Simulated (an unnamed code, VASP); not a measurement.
This is a calculation of As for VASP 6.6.1.

File INCAR:

```
ALGO     = Normal         # electronic algorithm
EDIFF    = 1E-6           # SCF threshold, eV
ENCUT    = 520            # plane-wave cutoff, eV
GGA      = PE             # functional
ISIF     = 2              # what is computed and relaxed
ISMEAR   = -1             # smearing method
LASPH    = T              # aspherical terms in the spheres
LCHARG   = F              # write CHGCAR
LREAL    = F              # projectors in reciprocal space
LWAVE    = F              # write WAVECAR
NBANDS   = 12             # bands
NELM     = 60             # most SCF steps
PREC     = Accurate       # precision mode
SIGMA    = 0.05           # smearing width, eV
```

KPOINTS

```
k-points
0
Gamma
  7 7 7
```

POSCAR

```
As
1.0
    1.8996048677      1.0967373817      3.5140619945
   -1.8996048677      1.0967373817      3.5140619945
    0.0000000000     -2.1934747634      3.5140619945
As
2
Direct
    0.2260000000      0.2260000000      0.2260000000
    0.7740000000      0.7740000000      0.7740000000
```

Potentials or basis: VASP PAW PBE potentials, release 64 (As).

Run with:

```bash
$ cat potpaw_PBE.64/As/POTCAR > POTCAR
$ mpirun -np 1 vasp_std > vasp.out
```

Task: Translate it to the unnamed code. Potentials there: unnamed-code PAW.

Result: As run (the cutoff follows the program's own potentials):

The input input.yaml:

```yaml
crystal:
  lattice:
    - [1.8996048677, 1.0967373817, 3.5140619945]
    - [-1.8996048677, 1.0967373817, 3.5140619945]
    - [0.0, -2.1934747634, 3.5140619945]
  atoms:
    - { symbol: As, position: [0.226, 0.226, 0.226] }
    - { symbol: As, position: [0.774, 0.774, 0.774] }
hamiltonian:
  xc: pbe
  pseudopotentials: { kind: paw }
kpoints:
  mp_grid: { grid: [7, 7, 7] }
scf:
  occupations: { method: fermi_dirac, width: 0.05 }
output:
  forces: true
  stress: true
  eigenvalues: true
```

Potentials or basis: unnamed-code PAW.

Launch:

```console
$ dft run input.yaml --threads 2 --pin off --max-ram 5632MiB --backend cpu --events-out ev --progress --plain --runs-dir out
```

Both were run:

|  | VASP | unnamed code | unnamed code less VASP |
| --- | --- | --- | --- |
| gap on the k mesh at the Fermi level (eV) | 0.04 | 0.03 | -0.005 |
| least direct gap on the mesh (eV) | 0.67 | 0.67 | -0.005 |
| pressure (GPa) | 2.1 | 1.8 | -0.28 |
| largest component of the traceless stress (GPa) | 0.05 | 0.05 | -0.001 |
| rms of the force components (eV/Å) | 0.195 | 0.165 | -0.0308 |

Atom by atom the forces differ by 0.031 eV/Å (rms over components). The two sets of potentials don't hold the same shells in valence.

Caveats: an odd mesh through Γ misses points on the zone boundary, where band edges often lie (VASP); odd divisions of the mesh miss points on the zone boundary, where band edges often lie, so the gap on the mesh can be too wide (unnamed code).

Run times:

|  | VASP | unnamed code |
| --- | --- | --- |
| wall time | not given | 1.4 s |
| run on | 1 core | 2 threads |
| processor | Intel Xeon 6975P-C (Granite Rapids) | Arm Neoverse V1 |
| launch command | `mpirun -np 1 vasp_std > vasp.out` | `dft run input.yaml --threads 2 --pin off --max-ram 5632MiB --backend cpu --events-out ev --progress --plain --runs-dir out` |

Each time is that of a single run on a host shared with other jobs, which can slow it. A time includes anything else that the run computed. The unnamed code was a development build.
